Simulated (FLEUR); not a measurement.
# PdPt (R-3m) in FLEUR: a series of runs

Runs on PdPt. Level: PBEsol. Tasks: single point.

Program: FLEUR MaX-R8.1 (later development tree). These are calculated values, not measurements. Logs are shortened: lines on timing, memory, paths and dates and some standing lists are left out, and cuts for length are marked.

## Step 1: The structure

The structure is trigonal, space group R-3m (No. 166). The conventional cell has a = 2.671 Å, b = 2.671 Å, c = 13.209 Å, α = 90.00°, β = 90.00°, γ = 120.00°. Pt (site symmetry -3m) has 6 Pt at 2.67 Å and 6 Pd at 2.69 Å as nearest neighbours. Pd (site symmetry -3m) is surrounded by 6 Pd at 2.67 Å and 6 Pt at 2.69 Å.

The cell comes from a database or a generator and needn't be the stable form of this composition.

## Step 2: Single point, PBEsol

inp.xml

```xml
<?xml version="1.0" encoding="UTF-8" standalone="no"?>
<fleurInput fleurInputVersion="0.39">
   <comment>
      PdPt                                                                                                
   </comment>
   <calculationSetup>
      <cutoffs Kmax="4.39" Gmax="13.6" GmaxXC="13.6" numbands="0"/>
      <scfLoop itmax="60" minDistance="0.00001" maxIterBroyd="15" imix="Anderson" alpha="0.05" precondParam="0.0" spinf="2.0" sdNocoIR="T"/>
      <coreElectrons ctail="T" frcor="F" kcrel="0" coretail_lmax="0"/>
      <xcFunctional name="PBEs" relativisticCorrections="F"/>
      <magnetism jspins="1"/>
      <soc l_soc="F" theta="0.0" phi="0.0" spav="F"/>
      <expertModes spex="0" secvar="F"/>
      <geometryOptimization l_f="F" forcealpha="1.0" forcemix="BFGS" epsdisp="0.00001" epsforce="0.00001"/>
      <ldaU l_linMix="F" mixParam="0.05" spinf="1.0"/>
   </calculationSetup>
   <cell>
      <bzIntegration valenceElectrons="36.0" mode="hist" fermiSmearingEnergy="0.00183747">
         <kPointListSelection listName="default-1"/>
         <!-- k-points included here -->
         <xi:include xmlns:xi="http://www.w3.org/2001/XInclude" href="kpts.xml"> </xi:include>
      </bzIntegration>
      <!-- symmetry operations included here -->
      <xi:include xmlns:xi="http://www.w3.org/2001/XInclude" href="sym.xml"> </xi:include>
      <bulkLattice scale="1.0">
         <bravaisMatrix>
            <row-1>    2.5240302117367950     1.4572495222792903     8.3204372945815290</row-1>
            <row-2>   -2.5240302117367950     1.4572495222792903     8.3204372945815290</row-2>
            <row-3>    0.0000000000000000    -2.9144990443696077     8.3204372945815290</row-3>
         </bravaisMatrix>
      </bulkLattice>
   </cell>
   <atomSpecies>
      <species name="Platinum (Pt)" element="Pt" atomicNumber="78">
[... 17 lines left out ...]
         <mtSphere radius="2.23" gridPoints="773" logIncrement="0.017"/>
         <atomicCutoffs lmax="9" lnonsphr="9"/>
         <electronConfig flipSpins="F">
            <coreConfig>(1s1/2) (2s1/2) (2p1/2) (2p3/2) (3s1/2) (3p1/2) (3p3/2) (3d3/2) (3d5/2)</coreConfig>
            <valenceConfig>(4s1/2) (4p1/2) (4p3/2) (5s1/2) (4d3/2) (4d5/2)</valenceConfig>
            <stateOccupation state="(5s1/2)" spinUp="0.500000" spinDown="0.500000"/>
            <stateOccupation state="(4d3/2)" spinUp="1.800000" spinDown="1.800000"/>
            <stateOccupation state="(4d5/2)" spinUp="2.700000" spinDown="2.700000"/>
         </electronConfig>
         <energyParameters s="5" p="5" d="4" f="4"/>
         <lo type="SCLO" l="0" n="4" eDeriv="0"/>
         <lo type="SCLO" l="1" n="4" eDeriv="0"/>
         <lo type="SCLO" l="1" n="4" eDeriv="1"/>
         <lo type="SCLO" l="2" n="4" eDeriv="2"/>
         <lo type="SCLO" l="3" n="4" eDeriv="2"/>
      </species>
   </atomSpecies>
   <atomGroups>
      <atomGroup species="Platinum (Pt)">
         <relPos label="                   1">1.000/2.000 1.000/2.000 1.000/2.000</relPos>
         <force calculate="T" relaxXYZ="TTT"/>
      </atomGroup>
      <atomGroup species="Palladium (Pd)">
         <relPos label="                   2">.0000000000 .0000000000 .0000000000</relPos>
         <force calculate="T" relaxXYZ="TTT"/>
      </atomGroup>
   </atomGroups>
   <output dos="F" band="F" slice="F">
      <checks vchk="F" cdinf="F"/>
      <bandDOS minEnergy="-.5*Htr" maxEnergy="0.5*Htr" sigma="0.015" storeEVData="T"/>
      <vacuumDOS vacdos="F" integ="F" star="F" nstars="0" locx1="0.0" locy1="0.0" locx2="0.0" locy2="0.0" nstm="0" tworkf="0.0"/>
      <unfoldingBand unfoldBand="F" supercellX="1" supercellY="1" supercellZ="1"/>
      <plotting iplot="0" polar="F">
         <plot TwoD="T" vec1="  1.0  0.0  0.0" vec2="  0.0  1.0  0.0" vec3="  0.0  0.0  1.0" zero="  0.0  0.0  0.0" file="plot"/>
      </plotting>
      <chargeDensitySlicing numkpt="0" minEigenval="0.0" maxEigenval="0.0" nnne="0" pallst="F"/>
      <specialOutput eonly="F"/>
      <moessbauerParams electricFieldGradient="T" isomerShift="T" coreHyperfine="T" valenceHyperfine="T"/>
      <magneticCircularDichroism mcd="F" energyLo="-10.0" energyUp="0.0"/>
   </output>
  <!-- We include the file relax.xml here to enable relaxations (see documentation) -->
  <xi:include xmlns:xi="http://www.w3.org/2001/XInclude" href="relax.xml"> <xi:fallback/> </xi:include>
</fleurInput>
```

crystal.txt

```
PdPt
&input cartesian=F /
1.3356592677  0.7711432378  4.4029858011
-1.3356592677  0.7711432378  4.4029858011
0.0000000000  -1.5422864755  4.4029858011
1.8897261246
1.0 1.0 1.0

2
78 0.5000000000  0.5000000000  0.5000000000
46 0.0000000000  0.0000000000  0.0000000000

&kpt div1=11 div2=11 div3=11 gamma=T /
```

Potentials or basis: all-electron, FLAPW.

Started as:

```bash
inpgen -f crystal.txt -profile fastHighL
# inp.xml edited to the form shown
fleur_MPI
```

Standard output:

```text
Welcome to FLEUR        (www.flapw.de)
      MaX-Release 8.1          (www.max-centre.eu)

 ========== k-point set info ==========
 Selected k-point list: default-1
 k-point list type: mesh
 11 x 11 x 11
 Number of k points: 146

 ------------Calculation Setup---------------------------
 Number of MPI-tasks      :            1
 Number of PE/node        :            1
 Number of OMP-threads    :            1
 Most efficient MPI parallelization for:
           1           2          73         146
 Additional eigenvalue parallelization possible
 Number of basis functions:          346
 Approximate size of matrices (H+S) per k-point:         0.002 GB
 --------------------------------------------------------
 Iteration:     1   Distance:      18.65132528 me/bohr^3
 Iteration:     2   Distance:      16.19100253 me/bohr^3
 Iteration:     3   Distance:      10.65247869 me/bohr^3
 Iteration:     4   Distance:       6.51871064 me/bohr^3
 Iteration:     5   Distance:       5.37968502 me/bohr^3
 Iteration:     6   Distance:       1.69258210 me/bohr^3
 Iteration:     7   Distance:       1.47661738 me/bohr^3
 Iteration:     8   Distance:       0.27102117 me/bohr^3
 Iteration:     9   Distance:       0.25388935 me/bohr^3
 Iteration:    10   Distance:       0.05973024 me/bohr^3
 Iteration:    11   Distance:       0.03710440 me/bohr^3
 Iteration:    12   Distance:       0.01749397 me/bohr^3
 Iteration:    13   Distance:       0.00711036 me/bohr^3
 Iteration:    14   Distance:       0.00217791 me/bohr^3
 Iteration:    15   Distance:       0.00019001 me/bohr^3
 Iteration:    16   Distance:       0.00016904 me/bohr^3
 Iteration:    17   Distance:       0.00011602 me/bohr^3
 Iteration:    18   Distance:       0.00007323 me/bohr^3
 Iteration:    19   Distance:       0.00001867 me/bohr^3
 Iteration:    20   Distance:       0.00000280 me/bohr^3

 ********************************************************************
 Run finished successfully
 Stop message:
   all done
 ********************************************************************
```

Run time: 2 min. Hardware: 1 thread of Arm Neoverse V2, shared host; peak memory 0.08 GiB.

What came out:

| Quantity | Value |
| --- | --- |
| Free energy | -639092.0445 eV |
| Band gap on the k mesh | none (metal or under the smearing width) |
| Valence electrons inside the program's atomic spheres | Pt 15.56; Pd 16.16 (radii Pt 2.23, Pd 2.23 bohr) |

Core levels (eV from the Fermi level):
```tsv
atom	levels
1 Pt	1s1/2 -78284.8, 2s1/2 -13740.0, 2p1/2 -13168.3, 2p3/2 -11440.0, 3s1/2 -3224.9, 3p1/2 -2968.5, 3p3/2 -2588.6, 4s1/2 -690.5, 3d3/2 -2162.0, 3d5/2 -2080.1, 4p1/2 -581.8, 4p3/2 -491.2, 4d3/2 -313.3, 4d5/2 -296.5, 4f5/2 -69.2, 4f7/2 -65.7
2 Pd	1s1/2 -24138.3, 2s1/2 -3523.2, 2p1/2 -3268.4, 2p3/2 -3109.2, 3s1/2 -634.5, 3p1/2 -533.9, 3p3/2 -506.2, 3d3/2 -328.0, 3d5/2 -322.5
```

## Step 3: Single point, PBEsol

This run uses another cell than the first one, of 12.85 Å³/atom, 0.944 times its volume.

Changes to inp.xml since step 2:

```diff
@@ -26,5 +26,5 @@
          <bravaisMatrix>
-            <row-1>    2.5240302117367950     1.4572495222792903     8.3204372945815290</row-1>
-            <row-2>   -2.5240302117367950     1.4572495222792903     8.3204372945815290</row-2>
-            <row-3>    0.0000000000000000    -2.9144990443696077     8.3204372945815290</row-3>
+            <row-1>    2.4763955848475487     1.4297476574976089     8.1634102811599352</row-1>
+            <row-2>   -2.4763955848475487     1.4297476574976089     8.1634102811599352</row-2>
+            <row-3>    0.0000000000000000    -2.8594953151841902     8.1634102811599352</row-3>
          </bravaisMatrix>
@@ -34,3 +34,3 @@
       <species name="Platinum (Pt)" element="Pt" atomicNumber="78">
-         <mtSphere radius="2.23" gridPoints="773" logIncrement="0.017"/>
+         <mtSphere radius="2.23" gridPoints="757" logIncrement="0.018"/>
          <atomicCutoffs lmax="9" lnonsphr="9"/>
@@ -51,3 +51,3 @@
       <species name="Palladium (Pd)" element="Pd" atomicNumber="46">
-         <mtSphere radius="2.23" gridPoints="773" logIncrement="0.017"/>
+         <mtSphere radius="2.23" gridPoints="757" logIncrement="0.017"/>
          <atomicCutoffs lmax="9" lnonsphr="9"/>
```

crystal.txt

```
PdPt
&input cartesian=F /
1.3104521087  0.7565898777  4.3198906841
-1.3104521087  0.7565898777  4.3198906841
0.0000000000  -1.5131797555  4.3198906841
1.8897261246
1.0 1.0 1.0

2
78 0.5000000000  0.5000000000  0.5000000000
46 0.0000000000  0.0000000000  0.0000000000

&kpt div1=11 div2=11 div3=11 gamma=T /
```

Potentials or basis: all-electron, FLAPW.

Started as:

```bash
inpgen -f crystal.txt -profile fastHighL
# inp.xml edited to the form shown
fleur_MPI
```

Run time: 1.8 min. Hardware: 1 thread of Arm Neoverse V2, shared host; peak memory 0.07 GiB.

Results (log left out):

```yaml
Free_energy: -639091.7003 eV
Band_gap_on_the_k_mesh: none (metal or under the smearing width)
Valence_electrons_inside_the_program's_atomic_spheres: Pt 15.64; Pd 16.24 (radii Pt 2.23, Pd 2.23 bohr)
```

Levels at points of the mesh, in eV from the Fermi level:
```
           k point  band 16  band 17  band 18  band 19  band 20  band 21
(0.00, 0.00, 0.00)    -1.76    -1.76    -0.34     0.07     0.07     7.83
```

Core levels (eV from the Fermi level):
```
atom                                                                                                                                                                                                                                     levels
1 Pt  1s1/2 -78285.0, 2s1/2 -13740.2, 2p1/2 -13168.4, 2p3/2 -11440.1, 3s1/2 -3225.0, 3p1/2 -2968.6, 3p3/2 -2588.8, 4s1/2 -690.7, 3d3/2 -2162.2, 3d5/2 -2080.3, 4p1/2 -582.0, 4p3/2 -491.4, 4d3/2 -313.5, 4d5/2 -296.7, 4f5/2 -69.3, 4f7/2 -65.9
2 Pd                                                                                                          1s1/2 -24138.5, 2s1/2 -3523.3, 2p1/2 -3268.6, 2p3/2 -3109.3, 3s1/2 -634.6, 3p1/2 -534.1, 3p3/2 -506.3, 3d3/2 -328.2, 3d5/2 -322.6
```

## Step 4: Single point, PBEsol

This run uses another cell than the first one, of 12.09 Å³/atom, 0.889 times its volume.

Changes to inp.xml since step 3:

```diff
@@ -26,5 +26,5 @@
          <bravaisMatrix>
-            <row-1>    2.4763955848475487     1.4297476574976089     8.1634102811599352</row-1>
-            <row-2>   -2.4763955848475487     1.4297476574976089     8.1634102811599352</row-2>
-            <row-3>    0.0000000000000000    -2.8594953151841902     8.1634102811599352</row-3>
+            <row-1>    2.4268543255879016     1.4011449981465658     8.0000980751196362</row-1>
+            <row-2>   -2.4268543255879016     1.4011449981465658     8.0000980751196362</row-2>
+            <row-3>    0.0000000000000000    -2.8022899962931316     8.0000980751196362</row-3>
          </bravaisMatrix>
@@ -34,3 +34,3 @@
       <species name="Platinum (Pt)" element="Pt" atomicNumber="78">
-         <mtSphere radius="2.23" gridPoints="757" logIncrement="0.018"/>
+         <mtSphere radius="2.23" gridPoints="745" logIncrement="0.018"/>
          <atomicCutoffs lmax="9" lnonsphr="9"/>
@@ -51,3 +51,3 @@
       <species name="Palladium (Pd)" element="Pd" atomicNumber="46">
-         <mtSphere radius="2.23" gridPoints="757" logIncrement="0.017"/>
+         <mtSphere radius="2.23" gridPoints="745" logIncrement="0.017"/>
          <atomicCutoffs lmax="9" lnonsphr="9"/>
```

crystal.txt

```
PdPt
&input cartesian=F /
1.2842360033  0.7414540022  4.2334695864
-1.2842360033  0.7414540022  4.2334695864
0.0000000000  -1.4829080044  4.2334695864
1.8897261246
1.0 1.0 1.0

2
78 0.5000000000  0.5000000000  0.5000000000
46 0.0000000000  0.0000000000  0.0000000000

&kpt div1=11 div2=11 div3=11 gamma=T /
```

Started as:

```bash
inpgen -f crystal.txt -profile fastHighL
# inp.xml edited to the form shown
fleur_MPI
```

It took 1.8 min on 1 thread of Arm Neoverse V2, shared host; peak memory 0.07 GiB.

The run converged. Its results:

```yaml
Free_energy: -639091.0826 eV
Band_gap_on_the_k_mesh: none (metal or under the smearing width)
Valence_electrons_inside_the_program's_atomic_spheres: Pt 15.74; Pd 16.34 (radii Pt 2.23, Pd 2.23 bohr)
```

Levels at points of the mesh, in eV from the Fermi level:
```
           k point  band 15  band 16  band 17  band 18  band 19  band 20  band 21  band 22
(0.00, 0.00, 0.00)    -4.29    -1.94    -1.94    -0.52     0.08     0.08     8.44    14.44
```

Core levels (eV from the Fermi level):
```
atom                                                                                                                                                                                                                                     levels
1 Pt  1s1/2 -78285.1, 2s1/2 -13740.3, 2p1/2 -13168.6, 2p3/2 -11440.3, 3s1/2 -3225.2, 3p1/2 -2968.8, 3p3/2 -2588.9, 4s1/2 -690.8, 3d3/2 -2162.4, 3d5/2 -2080.5, 4p1/2 -582.2, 4p3/2 -491.6, 4d3/2 -313.7, 4d5/2 -296.9, 4f5/2 -69.5, 4f7/2 -66.1
2 Pd                                                                                                          1s1/2 -24138.6, 2s1/2 -3523.5, 2p1/2 -3268.7, 2p3/2 -3109.5, 3s1/2 -634.8, 3p1/2 -534.2, 3p3/2 -506.5, 3d3/2 -328.3, 3d5/2 -322.8
```

The run has no spin-orbit coupling, so splittings on Pt are missing.

## Step 5: The runs side by side

| cell | gap on the mesh (eV) |
| --- | --- |
| R-3m, 13.61 Å³/atom | none |
| R-3m, 12.85 Å³/atom | none |
| R-3m, 12.09 Å³/atom | none |

Alike in all rows: task single point; level PBEsol; potentials or basis all-electron, FLAPW; no spin polarisation; k mesh 11 × 11 × 11; smearing fermi-dirac 0.05 eV; kmax 4.39 1/bohr.

Every run on the cell as given and a fine mesh finds a metal.

Compare energies only between runs with the same functional and basis.
